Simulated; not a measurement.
GaGeTe:

```
Te Ge Ga
1.0
     2.03608    1.17553   12.00491
    -2.03608    1.17553   12.00491
     0.00000   -2.35107   12.00491
Te Ge Ga
2 2 2
Cartesian
  0.0000 0.0000 31.9222
  0.0000 0.0000 4.0925
  0.0000 0.0000 24.4095
  0.0000 0.0000 11.6053
  0.0000 0.0000 26.8456
  0.0000 0.0000 9.1691
```

The cell is a database's computed one.

```yaml
Program: an electronic-structure code
Task: relaxation of cell and atoms
Functional: revPBE
Dispersion: D4
Potentials_or_basis: built-in PAW
Cutoff: "420 eV (not typed: the program's choice for these potentials)"
k_mesh: 8 × 8 × 8
Occupations: fermi-dirac, width 0.05 eV
Spin: no spin polarisation
```

At the start: volume 28.73 Å³/atom.

How do energy, volume and symmetry change on relaxing?

It ends after 6 steps and the volume is 26.97 Å³/atom (-6.1 %); space group R-3m (No. 166, to 0.05 Å).

The path:
| step | energy change (eV) | largest force (eV/Å) | volume (Å³) |
| --- | --- | --- | --- |
| 1 | 0.0000 | 0.2521 | 172.40 |
| 2 | -0.0544 | 0.3174 | 165.08 |
| 3 | -0.0834 | 0.1649 | 161.28 |
| 4 | -0.0874 | 0.0540 | 162.70 |
| 5 | -0.0886 | 0.0050 | 161.82 |
| 6 | -0.0866 | 0.0050 | 161.82 |

Final structure:
```yaml
crystal:
  lattice:
    - [2.02335, 1.16818, 11.41043]
    - [-2.02335, 1.16818, 11.41043]
    - [0.00000, -2.33636, 11.41043]
  atoms:
    - { symbol: Te, position: [0.87970, 0.87970, 0.87970] }
    - { symbol: Te, position: [0.12030, 0.12030, 0.12030] }
    - { symbol: Ge, position: [0.67838, 0.67838, 0.67838] }
    - { symbol: Ge, position: [0.32162, 0.32162, 0.32162] }
    - { symbol: Ga, position: [0.74945, 0.74945, 0.74945] }
    - { symbol: Ga, position: [0.25055, 0.25055, 0.25055] }
```

Caveat: the plane-wave basis is chosen anew once the cell has moved, so the energies of steps on either side of that aren't comparable; the PAW data sets come from PBE, with cores solved anew for the run's functional, which leaves a small shift of forces and pressure.

Time and hardware: the revPBE+D4 cell relaxation behind this (6 atoms in its input) needed 72 s on 2 threads of Intel Xeon 6975P-C (Granite Rapids), with a peak memory of 0.84 GiB. Command: `dft run input.yaml --threads 2 --pin off --max-ram 5632MiB --backend cpu --events-out ev --progress --plain --runs-dir out`. The host was shared, so the time is rough. The program was a development build.
